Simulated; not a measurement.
## Debugging a calculation of ZrS

The input below was meant for crystalline ZrS, with PBEsol, plane waves and PAW. Its settings were carried over from an input for a code that works in rydberg.

```yaml
crystal:
  lattice:
    - [0.0, 2.625, 2.625]
    - [2.625, 0.0, 2.625]
    - [2.625, 2.625, 0.0]
  atoms:
    - { symbol: Zr, position: [0.0, 0.0, 0.0] }
    - { symbol: S, position: [0.5, 0.5, 0.5] }
basis:
  ecutwfc: 40
kpoints:
  mp_grid: { grid: [14, 14, 14] }
hamiltonian:
  xc: pbesol
scf:
  occupations: { method: gaussian, width: 0.1 }
  max_iter: 70
output:
  forces: true
  stress: true
  eigenvalues: true
```

Command:

```bash
dft run input.yaml --threads 1 --pin off --max-ram 2560MiB --backend cpu --events-out ev --progress --plain --runs-dir out
```

Output, shortened (HF is the Harris–Foulkes energy, dr2 the density residual in eV):

```text
Basis set: ecut = 40 eV, 15 PW (Γ), exchange–correlation on 16×16×16 points (8 copies of the dense FFT grid, shifted against one another)
Bands: 13, of which v1, the nominal top of the filled ones, is band 9 counted from 1 (8 counted from 0)
Symmetry: 48 space group operations
Space group: Fm-3m (ITA 225), of the structure as read, at distance tolerance 3.3e-5 Å
k-points: 104 of 2744
PAW frozen core: Zr, regenerated for the run's functional, and the local potential with it (the file was generated under x = pbe(κ = 0.804, μ = 0.2195), c = pbe(β = 0.0667))
PAW frozen core: S, regenerated for the run's functional, and the local potential with it (the file was generated under x = pbe(κ = 0.804, μ = 0.2195), c = pbe(β = 0.0667))
Initial density: superposition of atomic densities, corrected by the library's trained network
SCF iter   1: HF=-4869.949402 eV  Δρ=5.02e-1  dr2=1.07e2
SCF iter   2: HF=-4831.875559 eV  Δρ=3.50e-1  dr2=5.58e1
SCF iter   3: HF=-4789.236818 eV  Δρ=5.80e-2  dr2=2.24e0
SCF iter   4: HF=-4787.676319 eV  Δρ=1.08e-2  dr2=4.99e-2
   ...
SCF iter   7: HF=-4787.369243 eV  Δρ=1.38e-4  dr2=5.44e-6
SCF iter   8: HF=-4787.369243 eV  Δρ=1.23e-4  dr2=4.40e-6
SCF iter   9: F=-4787.369241 eV  HF=-4787.369241 eV  Δρ=1.20e-5  dr2=4.32e-8
SCF 1 converged in 9 iterations: F = -4787.369241 eV  dr2 = 4.32e-8
SCF converged after 9 iterations
Free energy (F): -4787.369241 eV
E sigma→0 (E₀):  -4787.365883 eV
Entropy (-TS):   -0.006717 eV (-3.359 meV/atom)
Fermi energy:    20.682278 eV
--- Forces (eV/Å), atoms counted from 1 ---
  atom   1  Zr    -0.00000000     0.00000000     0.00000000
  atom   2  S      0.00000000    -0.00000000     0.00000000
--- Stress (GPa, compression-positive) ---
     -921.476083      -0.000000       0.000000
        0.000000    -921.476083      -0.000000
        0.000000       0.000000    -921.476083
  P = ⅓ Tr σ = -921.4761 GPa (-9214.761 kbar)
```

**Question.** The run finished without an error. What is wrong all the same?

**Answer.** The fault is a cutoff meant in rydberg typed as eV. A bare number is read in eV; 1 Ry is 13.606 eV. The cure is a cutoff in eV, here the recommended one.

Mended input, as a difference (which also takes the iteration limit of the reference run):

```diff
 basis:
-  ecutwfc: 40
+  ecutwfc: 420
 scf:
-  max_iter: 70
```

Result of the mended run: no gap, a pressure of -6.43 GPa. The faulty run's energy lay 115 eV per atom higher.

The mended run took 5.9 s on 1 thread of Arm Neoverse V1, with other jobs on the host, peak memory 0.34 GiB.